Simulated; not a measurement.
Runs of the program on SrHI. The structure is tetragonal, space group P4/nmm (No. 129). The conventional cell has a = 4.371 Å, b = 4.371 Å, c = 8.450 Å, α = 90.00°, β = 90.00°, γ = 90.00°. Around I (site symmetry 4mm) lie 4 Sr at 3.20 Å and 4 H at 3.35 Å. Sr (site symmetry 4mm) is surrounded by 4 H at 2.76 Å. H (site symmetry -4m2) has 4 Sr at 2.76 Å and 4 H at 3.09 Å as nearest neighbours.

```csv
task,level,cell,cutoff (eV),points for each segment of the path,gap on the mesh (eV),pressure (GPa),relaxed volume (Å³/atom),largest force (eV/Å)
relaxation of cell and atoms,r2SCAN,relaxed,500,-,4.06,0.0,27.32,-
relaxation of cell and atoms,PBE,relaxed,420,-,(d),0.0,29.55,-
relaxation of cell and atoms,PBEsol,relaxed,420,-,(b),0.0,25.12,0.01
band structure,r2SCAN,as given,500,14,(a),(c),-,1.84
relaxation of cell and atoms,LDA,relaxed,420,-,3.00,0.0,23.43,-
```

Alike in all rows: potentials or basis built-in PAW; no spin polarisation; k mesh 6 × 6 × 3; smearing fermi-dirac 0.05 eV.

Question: Estimate the missing entries.

Answer: (a) 2.72; (b) 3.19; (c) 1.1; (d) 3.85.

Caveats: spin-orbit coupling is left out, which moves the levels of the heavy elements; odd divisions of the mesh miss points on the zone boundary, where band edges often lie, so the gap on the mesh can be too wide (some runs); the plane-wave basis is chosen anew once the cell has moved, so the energies of steps on either side of that aren't comparable (some runs); the PAW data sets come from PBE, with cores solved anew for the run's functional, which leaves a small shift of forces and pressure (some runs); the k mesh misses the band edges, so the gap on the mesh is wider than the one along the path (some runs); forces of over 1 eV/Å show positions far from the minimum, so gaps and moduli don't describe the material at rest (some runs).

A k mesh can miss the band edges, and the runs leave out spin-orbit coupling on I, Sr.

Wall times with 6 atoms in the input: PBEsol cell relaxation, 33 s; LDA cell relaxation, 50 s; r2SCAN band structure, 58 s; r2SCAN cell relaxation, 81 s; PBE cell relaxation, 81 s. They ran on one thread of Intel Xeon at 2.3 GHz. Launch command: `dft run input.yaml --threads 1 --pin off --max-ram 3584MiB --backend cpu --events-out ev --progress --plain --runs-dir out`. Each time covers all that its run computed. The hosts were shared, and the program was a development build.
